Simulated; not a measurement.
HfBe2: the effect of functional

Crystal: HfBe2.

```
CELL_PARAMETERS angstrom
3.77950 0.00000 0.00000
-1.88975 3.27314 0.00000
0.00000 0.00000 3.16996
ATOMIC_POSITIONS crystal
Hf 0.00000 0.00000 0.00000
Be 0.66667 0.33333 0.50000
Be 0.33333 0.66667 0.50000
```

The cell comes from a database or a generator and needn't be the stable form of this composition.

Alike in all runs:

```yaml
Program: an electronic-structure code
Task: band structure
Potentials_or_basis: all-electron LAPW, scalar-relativistic
Cutoff: 192 eV
Basis_error_allowed: 0.002 eV/atom
k_mesh: 8 × 8 × 8
Occupations: fermi-dirac, width 0.05 eV
Spin: no spin polarisation
```

**Question.** One run gave: pressure -6.1 GPa. Which functional did it use?
A. LDA
B. r2SCAN
C. PBEsol

**Answer.** A.

| functional | pressure (GPa) |
| --- | --- |
| PBEsol | -2.4 |
| LDA | -6.1 |
| r2SCAN | -0.1 |

Not every run made on this cell is shown here.

Wall-clock times with 3 atoms in the input: LDA band structure, 8.7 s; PBEsol band structure, 9.6 s; r2SCAN band structure, 12 s. They ran on 2 threads of Arm Neoverse V1. Each time covers all that its run computed. The hosts were shared with other jobs. The program was a development build.
